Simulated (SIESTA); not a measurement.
CuPd under changes of volume

One of the cells (13.408 Å³/atom); the others are scaled copies at fixed shape and fractional positions:

```
CELL_PARAMETERS angstrom
1.35458 0.78207 4.21895
-1.35458 0.78207 4.21895
0.00000 -1.56413 4.21895
ATOMIC_POSITIONS crystal
Pd 0.50000 0.50000 0.50000
Cu 0.00000 0.00000 0.00000
```

The cell comes from a database or a generator and needn't be the stable form of this composition.

| Item | Value |
| --- | --- |
| Program | SIESTA 5.4.2 |
| Functional | LDA |
| Potentials or basis | PseudoDojo 0.4 standard (LDA files) |
| Basis | DZP (energy shift 0.003 Ry; two zetas on semicore shells) |
| Grid cutoff | 800 Ry |
| Energy shift | 0.003 Ry |
| k mesh | 11 × 11 × 11 |
| Occupations | fermi-dirac, width 0.05 eV |
| Spin | no spin polarisation |

```tsv
volume (Å³/atom)	energy over the lowest point (meV/atom)	pressure (GPa)
12.604	0.09	2.3
12.872	0.00	-2.1
13.140	6.82	-5.9
13.408	19.72	-9.3
13.676	?	?
13.945	60.67	-14.8
14.213	87.48	-17.1
```

Q: What does the run at 13.676 Å³/atom give?

A: Energy over the lowest point 37.90 meV/atom; pressure -12.2 GPa.

Worked out: A Birch-Murnaghan fit of order 3 (a polynomial in V^(-2/3)) to the other rows has its minimum at 12.74 Å³/atom with B0 = V·E''(V) = 209 GPa and B' = 5.3 at fixed shape and positions, which overstates the stiffness. It gives 37.84 meV/atom at 13.676 Å³/atom, against the run's 37.90, and -dE/dV = -12.3 GPa, against -12.2.

Energies are extrapolated to zero smearing.

Caveats: short orbitals over semicore shells can move pressures by several GPa; the basis of atomic orbitals isn't converged, which shifts pressures, moduli and gaps.

Run times: 7 timed runs behind this (LDA single point; inputs of 2 atoms) needed 2.4 to 2.8 min of wall time each (median 2.5 min), on one thread of Arm Neoverse V2. Launch command of the longest: `siesta CuPd.fdf > CuPd.out 2>&1`. The hosts were shared with other jobs.
